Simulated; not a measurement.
Input, command and steps of a relaxation.

```yaml
crystal:
  lattice:
    - [-4.9190861691, -2.8400357239, 5.2932331742]
    - [4.9190861691, -2.8400357239, 5.2932331742]
    - [1.0e-10, 5.6800714478, 5.2932331742]
  atoms:
    - { symbol: Co, position: [0.6078937524, 0.6135442208, 0.2782127561], spin: 3.0 }
    - { symbol: Zn, position: [0.6114130706, 0.278121864, 0.6111242006] }
    - { symbol: Zn, position: [0.2779840779, 0.9446660057, 0.2780301915] }
    - { symbol: Zn, position: [0.9446707769, 0.2780092927, 0.2779630787] }
    - { symbol: Zn, position: [0.2780679586, 0.6111232929, 0.6113559487] }
    - { symbol: Zn, position: [0.6114116104, 0.944486336, 0.944911674] }
    - { symbol: Zn, position: [0.2778204017, 0.2779610573, 0.9445896523] }
    - { symbol: Zn, position: [0.9444380092, 0.9446879193, 0.6113586962] }
    - { symbol: Zn, position: [0.944249367, 0.6114065756, 0.945178314] }
    - { symbol: Zn, position: [0.5562380894, 0.2224882232, 0.2225586517] }
    - { symbol: Zn, position: [0.5556456788, 0.8887054733, 0.5553866656] }
    - { symbol: Zn, position: [0.2227418147, 0.5557325179, 0.2223384119] }
    - { symbol: Zn, position: [0.8885671541, 0.8887274936, 0.222283487] }
    - { symbol: Zn, position: [0.2222642074, 0.2224168846, 0.5558252041] }
    - { symbol: Zn, position: [0.5558202841, 0.5557083967, 0.8895053694] }
    - { symbol: Zn, position: [0.2223798358, 0.8891806959, 0.8891516019] }
    - { symbol: Zn, position: [0.8886531662, 0.5559845943, 0.5556417547] }
    - { symbol: Zn, position: [0.8893125244, 0.2224067933, 0.8890196862] }
    - { symbol: O, position: [0.7387769754, 0.7370907427, 0.4013337805] }
    - { symbol: O, position: [0.7376152187, 0.4045191133, 0.7379240337] }
    - { symbol: O, position: [0.4042964551, 0.0710681944, 0.4042715925] }
    - { symbol: O, position: [0.0710467418, 0.4045521884, 0.4042745366] }
    - { symbol: O, position: [0.4043986678, 0.7374782835, 0.7377825242] }
    - { symbol: O, position: [0.7377252156, 0.0712225725, 0.0708452502] }
    - { symbol: O, position: [0.4043544264, 0.4040653248, 0.0709315279] }
    - { symbol: O, position: [0.0710548349, 0.0708787426, 0.7375898509] }
    - { symbol: O, position: [0.0712695585, 0.7375835549, 0.0710670926] }
    - { symbol: O, position: [0.6807834974, 0.3464170612, 0.3514204867] }
    - { symbol: O, position: [0.6817764237, 0.0152983335, 0.6821251434] }
    - { symbol: O, position: [0.3488958913, 0.6811027109, 0.3491125431] }
    - { symbol: O, position: [0.0153379606, 0.0152645658, 0.3486654416] }
    - { symbol: O, position: [0.3487790405, 0.3486871803, 0.6821862557] }
    - { symbol: O, position: [0.6840447307, 0.6831082563, 0.0155441919] }
    - { symbol: O, position: [0.3488365546, 0.0154332262, 0.0155357996] }
    - { symbol: O, position: [0.0154160217, 0.6819848079, 0.6822615655] }
    - { symbol: O, position: [0.0154157539, 0.3488574006, 0.0155979821] }
  host:
    lattice:
      - [3.2793907794, 0.0, 0.0]
      - [-1.6396953897, 2.8400357239, 0.0]
      - [0.0, 0.0, 5.2932331742]
    atoms:
      - { symbol: Zn, position: [0.6666666667, 0.3333333333, 0.5006044116] }
      - { symbol: Zn, position: [0.3333333333, 0.6666666667, 0.0006044116] }
      - { symbol: O, position: [0.6666666667, 0.3333333333, 0.8797055884] }
      - { symbol: O, position: [0.3333333333, 0.6666666667, 0.3797055884] }
total_charge: 1
basis:
  ecutwfc: 420
  xc_grid: 2
kpoints:
  mp_grid: { grid: [2, 2, 2], shift: [0.5, 0.5, 0.5] }
hamiltonian:
  xc: pbe
scf:
  occupations: { method: gaussian, width: 0.01 }
output:
  forces: true
  stress: false
  eigenvalues: true
  populations: true
  charged_corrections:
    defect_position: [0.61131258, 0.61131258, 0.27797925]
    epsilon: [[10.5528, 0.0, 0.0], [0.0, 10.5528, 0.0], [0.0, 0.0, 11.5878]]
magnetization:
  spin_polarized: true
relax:
  adjacent_minimum: "off"
  f_tol: 0.025
  max_steps: 45
```

```bash
dft run input.yaml --threads 4 --pin off --max-ram 10240MiB --backend cpu --events-out ev --progress --plain --runs-dir out
```

Level of theory: DFT PBE, scalar-relativistic, plane waves, PAW.

The cell holds a point defect: Co on a Zn site (b), charge +1.

Of 5 frames 5 are shown, positions in Å and forces in eV/Å; the SCF threshold varies from step to step.

```xyz
36
Lattice="-4.9191 -2.8400 5.2932 4.9191 -2.8400 5.2932 0.0000 5.6801 5.2932" Properties=species:S:1:pos:R:3:forces:R:3 pbc="T T T" step=1 free_energy_over_end_meV_per_atom=8.78
Co    0.0278   -1.8887    7.9380   -0.2916   -0.0494    0.0156
Zn   -1.6395    0.9449    7.9433    0.0190    0.4709    0.1317
Zn    3.2795   -1.8931    7.9435    0.3536   -0.2208    0.1138
Zn   -3.2794   -1.8936    7.9433   -0.2513   -0.1772    0.0948
Zn    1.6383    0.9472    7.9427   -0.0174    0.4560    0.1155
Zn    1.6384    0.9484   13.2374    0.3760   -0.2133    0.1147
Zn    0.0007    3.7869    7.9418   -0.0018   -0.0024   -0.0306
Zn    0.0012   -1.8926   13.2356    0.0022    0.0083    0.1591
Zn   -1.6373    0.9506   13.2375   -0.4154   -0.2158    0.1309
Zn   -1.6417   -0.9475    5.3000    0.0088    0.0003   -0.3989
Zn    1.6383   -0.9474   10.5851    0.2953    0.1575    0.1670
Zn    1.6380   -0.9480    5.2975    0.0096    0.0088   -0.4674
Zn    0.0008   -3.7850   10.5842   -0.0046   -0.4781    0.1959
Zn    0.0008    1.8942    5.2959   -0.0017    0.1092    0.0027
Zn   -0.0006    1.8957   10.5919   -0.0076   -0.0017   -0.3538
Zn    3.2801    1.8936   10.5902    0.1006   -0.0602   -0.0095
Zn   -1.6364   -0.9467   10.5879   -0.3429    0.1820    0.1369
Zn   -3.2806    1.8924   10.5904   -0.0944   -0.0600   -0.0045
O    -0.0083   -1.9119    9.9365    0.1045    0.1842   -1.1962
O    -1.6385    0.9478    9.9516    0.1147   -0.0984    0.0210
O    -1.6392    0.9462    4.6561   -0.1586   -0.0186   -0.0435
O     1.6405    0.9456    4.6574    0.1316   -0.0365   -0.0059
O     1.6384    0.9477    9.9495   -0.1216   -0.1128    0.0095
O    -3.2786   -1.8950    4.6570   -0.0405    0.1327   -0.0074
O    -0.0014   -1.8930    4.6546    0.0067   -0.0091    0.2466
O    -0.0009    3.7865    4.6555    0.0046    0.0031   -0.0185
O     3.2777   -1.8935    4.6576    0.0228    0.1254    0.0131
O    -1.6448   -0.9212    7.2974    1.0527   -0.8131    0.4314
O    -3.2785    1.8948    7.3004   -0.0474    0.0041   -0.1095
O     1.6342   -0.9422    7.3000   -0.8843   -0.5592    0.3961
O    -0.0004    1.8935    2.0076   -0.0223    0.0191   -0.0987
O    -0.0005    1.8940    7.3028    0.0189   -0.1309    0.0292
O    -0.0046   -3.7945    7.3189    0.0755    1.2425    0.2692
O    -1.6400   -0.9463    2.0104   -0.1362    0.0957    0.0265
O     3.2789    1.8947    7.3029    0.0202   -0.0279   -0.1025
O     1.6402   -0.9460    2.0107    0.1224    0.0851    0.0258
36
Lattice="-4.9191 -2.8400 5.2932 4.9191 -2.8400 5.2932 0.0000 5.6801 5.2932" Properties=species:S:1:pos:R:3:forces:R:3 pbc="T T T" step=2 free_energy_over_end_meV_per_atom=3.70
Co    0.0190   -1.8909    7.9364   -0.2151   -0.0337    0.0138
Zn   -1.6380    0.9467    7.9449    0.0132    0.3538    0.0954
Zn    3.2846   -1.8961    7.9448    0.2353   -0.1525    0.0706
Zn   -3.2823   -1.8965    7.9451   -0.1957   -0.1291    0.0654
Zn    1.6374    0.9549    7.9454   -0.0098    0.3057    0.0750
Zn    1.6435    0.9460   13.2393    0.2729   -0.1480    0.0792
Zn   -0.0001    3.7881    7.9433   -0.0057   -0.0007   -0.0298
Zn    0.0010   -1.8925   13.2424   -0.0042    0.0040    0.1120
Zn   -1.6423    0.9487   13.2389   -0.2970   -0.1611    0.0879
Zn   -1.6397   -0.9484    5.2975   -0.0031    0.0089   -0.3037
Zn    1.6439   -0.9449   10.5866    0.1980    0.1064    0.1098
Zn    1.6373   -0.9479    5.2919    0.0146    0.0088   -0.3163
Zn    0.0007   -3.7884   10.5826   -0.0051   -0.3363    0.1479
Zn   -0.0004    1.8956    5.2960    0.0004    0.0696    0.0116
Zn   -0.0009    1.8973   10.5871   -0.0011   -0.0120   -0.2541
Zn    3.2811    1.8921   10.5893    0.0629   -0.0374    0.0057
Zn   -1.6407   -0.9450   10.5853   -0.2366    0.1213    0.1065
Zn   -3.2815    1.8916   10.5899   -0.0618   -0.0389    0.0058
O    -0.0049   -1.9065    9.9006    0.0676    0.1200   -0.8008
O    -1.6361    0.9463    9.9523    0.0771   -0.0616    0.0134
O    -1.6419    0.9449    4.6552   -0.1000   -0.0237   -0.0091
O     1.6415    0.9451    4.6572    0.0913   -0.0292    0.0002
O     1.6354    0.9459    9.9509   -0.0802   -0.0664    0.0122
O    -3.2782   -1.8925    4.6576   -0.0224    0.0945    0.0010
O    -0.0009   -1.8929    4.6603    0.0006   -0.0048    0.1461
O    -0.0006    3.7864    4.6583    0.0020    0.0029   -0.0301
O     3.2776   -1.8918    4.6581    0.0153    0.0930    0.0091
O    -1.6144   -0.9453    7.3112    0.7351   -0.5530    0.2954
O    -3.2803    1.8930    7.2987   -0.0254   -0.0031   -0.0822
O     1.6073   -0.9572    7.3123   -0.5781   -0.3619    0.2601
O     0.0000    1.8960    2.0037   -0.0080    0.0166   -0.0755
O    -0.0009    1.8932    7.3036    0.0053   -0.0957    0.0186
O    -0.0034   -3.7614    7.3274    0.0465    0.8437    0.1914
O    -1.6426   -0.9443    2.0100   -0.0900    0.0595    0.0198
O     3.2812    1.8934    7.2981    0.0159   -0.0149   -0.0707
O     1.6416   -0.9443    2.0108    0.0857    0.0555    0.0185
36
Lattice="-4.9191 -2.8400 5.2932 4.9191 -2.8400 5.2932 0.0000 5.6801 5.2932" Properties=species:S:1:pos:R:3:forces:R:3 pbc="T T T" step=3 free_energy_over_end_meV_per_atom=0.29
Co    0.0048   -1.8948    7.9338   -0.0104   -0.0087    0.0116
Zn   -1.6356    0.9732    7.9553   -0.0094   -0.0768   -0.0241
Zn    3.2985   -1.9055    7.9522   -0.0542    0.0534   -0.0250
Zn   -3.2977   -1.9063    7.9518    0.0664    0.0539   -0.0229
Zn    1.6355    0.9776    7.9552    0.0113   -0.0749   -0.0191
Zn    1.6648    0.9347   13.2471   -0.0728    0.0274   -0.0218
Zn   -0.0008    3.7901    7.9319   -0.0005    0.0008    0.0319
Zn   -0.0001   -1.8921   13.2545   -0.0002   -0.0028   -0.0390
Zn   -1.6669    0.9354   13.2474    0.0735    0.0280   -0.0199
Zn   -1.6337   -0.9497    5.2756    0.0061   -0.0014    0.0806
Zn    1.6578   -0.9381   10.5821   -0.0675   -0.0384   -0.0113
Zn    1.6332   -0.9493    5.2753   -0.0031    0.0033    0.0722
Zn    0.0001   -3.8121   10.5832   -0.0001    0.0717   -0.0149
Zn    0.0004    1.8986    5.2994   -0.0002   -0.0188   -0.0093
Zn   -0.0005    1.9008   10.5733    0.0000    0.0034    0.0751
Zn    3.2825    1.8905   10.5931   -0.0160    0.0053   -0.0100
Zn   -1.6573   -0.9380   10.5827    0.0699   -0.0426   -0.0190
Zn   -3.2830    1.8896   10.5927    0.0155    0.0060   -0.0083
O    -0.0002   -1.8990    9.8313    0.0122    0.0094    0.2834
O    -1.6309    0.9463    9.9558   -0.0291    0.0189    0.0080
O    -1.6423    0.9407    4.6584    0.0247    0.0180    0.0022
O     1.6433    0.9415    4.6577   -0.0321    0.0140    0.0086
O     1.6304    0.9469    9.9559    0.0289    0.0166    0.0117
O    -3.2742   -1.8893    4.6607   -0.0029   -0.0261    0.0016
O    -0.0003   -1.8942    4.6569    0.0052   -0.0008   -0.0264
O    -0.0006    3.7873    4.6585    0.0006   -0.0007    0.0181
O     3.2740   -1.8884    4.6606   -0.0001   -0.0306    0.0094
O    -1.5536   -0.9877    7.3414   -0.2113    0.1143   -0.1239
O    -3.2840    1.8893    7.2887    0.0022    0.0025    0.0062
O     1.5592   -0.9802    7.3410    0.1878    0.0783   -0.1070
O     0.0011    1.9005    1.9948   -0.0050   -0.0034    0.0132
O    -0.0010    1.8915    7.3035    0.0004    0.0252   -0.0108
O    -0.0030   -3.7009    7.3530    0.0194   -0.1990   -0.1200
O    -1.6462   -0.9406    2.0103    0.0189   -0.0106   -0.0044
O     3.2847    1.8907    7.2887   -0.0017    0.0007    0.0090
O     1.6445   -0.9408    2.0098   -0.0262   -0.0153   -0.0057
36
Lattice="-4.9191 -2.8400 5.2932 4.9191 -2.8400 5.2932 0.0000 5.6801 5.2932" Properties=species:S:1:pos:R:3:forces:R:3 pbc="T T T" step=4 free_energy_over_end_meV_per_atom=0.06
Co   -0.0001   -1.8946    7.9402    0.0059    0.0112   -0.0413
Zn   -1.6381    0.9628    7.9513    0.0325    0.0433    0.0126
Zn    3.2916   -1.8986    7.9481    0.0153   -0.0498    0.0105
Zn   -3.2910   -1.8989    7.9492   -0.0155   -0.0488    0.0066
Zn    1.6384    0.9628    7.9516   -0.0331    0.0458    0.0134
Zn    1.6541    0.9387   13.2425    0.0532    0.0106    0.0126
Zn   -0.0006    3.7889    7.9394    0.0002    0.0012   -0.0111
Zn   -0.0001   -1.8922   13.2511    0.0015    0.0001    0.0503
Zn   -1.6539    0.9394   13.2433   -0.0556    0.0075    0.0123
Zn   -1.6364   -0.9475    5.2764    0.0175   -0.0106   -0.0479
Zn    1.6518   -0.9410   10.5878    0.0433    0.0254    0.0019
Zn    1.6366   -0.9472    5.2779   -0.0169   -0.0137   -0.0453
Zn    0.0000   -3.8031   10.5881    0.0026   -0.0494   -0.0007
Zn   -0.0004    1.8967    5.2999   -0.0022    0.0304    0.0065
Zn   -0.0003    1.8980   10.5725    0.0010    0.0178   -0.0366
Zn    3.2825    1.8908   10.5936    0.0219   -0.0111    0.0090
Zn   -1.6510   -0.9418   10.5872   -0.0418    0.0305    0.0045
Zn   -3.2822    1.8914   10.5937   -0.0239   -0.0113    0.0072
O     0.0014   -1.8957    9.8516   -0.0104   -0.0012   -0.0107
O    -1.6356    0.9456    9.9552    0.0275   -0.0248   -0.0112
O    -1.6425    0.9454    4.6566   -0.0262   -0.0142    0.0054
O     1.6417    0.9455    4.6582    0.0385   -0.0147   -0.0046
O     1.6353    0.9456    9.9560   -0.0250   -0.0212   -0.0174
O    -3.2783   -1.8901    4.6586   -0.0022    0.0289    0.0018
O     0.0009   -1.8936    4.6581   -0.0073    0.0040    0.0223
O     0.0002    3.7869    4.6609   -0.0006    0.0011   -0.0232
O     3.2779   -1.8906    4.6603    0.0055    0.0363   -0.0099
O    -1.5658   -0.9835    7.3255   -0.0050   -0.0081    0.0481
O    -3.2827    1.8908    7.2934   -0.0194   -0.0140   -0.0185
O     1.5668   -0.9837    7.3278   -0.0046   -0.0003    0.0392
O     0.0004    1.8990    1.9997    0.0019    0.0249   -0.0208
O     0.0000    1.8915    7.3049    0.0002   -0.0470    0.0129
O     0.0005   -3.7063    7.3339   -0.0089   -0.0017    0.0308
O    -1.6443   -0.9417    2.0125   -0.0305    0.0129    0.0044
O     3.2830    1.8911    7.2933    0.0177   -0.0113   -0.0187
O     1.6430   -0.9423    2.0127    0.0431    0.0209    0.0055
36
Lattice="-4.9191 -2.8400 5.2932 4.9191 -2.8400 5.2932 0.0000 5.6801 5.2932" Properties=species:S:1:pos:R:3:forces:R:3 pbc="T T T" step=5 free_energy_over_end_meV_per_atom=0.00
Co    0.0000   -1.8929    7.9381    0.0003   -0.0015    0.0051
Zn   -1.6369    0.9672    7.9517   -0.0016   -0.0003    0.0005
Zn    3.2948   -1.9040    7.9507    0.0010    0.0017    0.0004
Zn   -3.2947   -1.9040    7.9506   -0.0014    0.0012    0.0015
Zn    1.6370    0.9672    7.9517    0.0017   -0.0001    0.0003
Zn    1.6585    0.9391   13.2444   -0.0011   -0.0007   -0.0001
Zn    0.0001    3.7878    7.9365    0.0005   -0.0003   -0.0034
Zn    0.0001   -1.8926   13.2535   -0.0003   -0.0010   -0.0007
Zn   -1.6583    0.9393   13.2444    0.0008   -0.0010   -0.0001
Zn   -1.6343   -0.9492    5.2769   -0.0033    0.0027    0.0034
Zn    1.6548   -0.9382   10.5867   -0.0006    0.0003   -0.0008
Zn    1.6346   -0.9493    5.2772    0.0030    0.0037    0.0018
Zn    0.0001   -3.8047   10.5865   -0.0003    0.0016   -0.0001
Zn    0.0000    1.8983    5.2987    0.0011   -0.0029   -0.0005
Zn    0.0001    1.8998   10.5716   -0.0001   -0.0043    0.0033
Zn    3.2833    1.8912   10.5922   -0.0024    0.0017   -0.0018
Zn   -1.6546   -0.9381   10.5869   -0.0008   -0.0003   -0.0015
Zn   -3.2830    1.8913   10.5921    0.0019    0.0008   -0.0006
O     0.0001   -1.8936    9.8506   -0.0002   -0.0009   -0.0030
O    -1.6336    0.9463    9.9536   -0.0021   -0.0004    0.0002
O    -1.6428    0.9428    4.6591   -0.0002    0.0007    0.0007
O     1.6430    0.9427    4.6591    0.0002    0.0016    0.0010
O     1.6338    0.9462    9.9536    0.0027    0.0000    0.0002
O    -3.2769   -1.8881    4.6595    0.0000   -0.0008    0.0015
O     0.0001   -1.8933    4.6577   -0.0001    0.0010   -0.0038
O     0.0001    3.7872    4.6600   -0.0001    0.0003   -0.0008
O     3.2771   -1.8881    4.6595    0.0005   -0.0019    0.0017
O    -1.5699   -0.9848    7.3333    0.0014   -0.0014   -0.0005
O    -3.2842    1.8908    7.2920   -0.0005   -0.0004   -0.0021
O     1.5699   -0.9849    7.3332   -0.0011   -0.0016    0.0008
O     0.0000    1.8998    1.9983    0.0003    0.0018   -0.0010
O     0.0000    1.8885    7.3037    0.0004    0.0036    0.0013
O     0.0002   -3.7071    7.3359   -0.0004    0.0035   -0.0026
O    -1.6447   -0.9425    2.0106    0.0021   -0.0030    0.0011
O     3.2842    1.8908    7.2922    0.0010   -0.0002   -0.0027
O     1.6449   -0.9425    2.0105   -0.0021   -0.0033    0.0013
```

It took 2.7 min on 4 threads of Intel(R) Xeon(R) 6975P-C (Granite Rapids), with other jobs on the host, peak memory 2.2 GiB.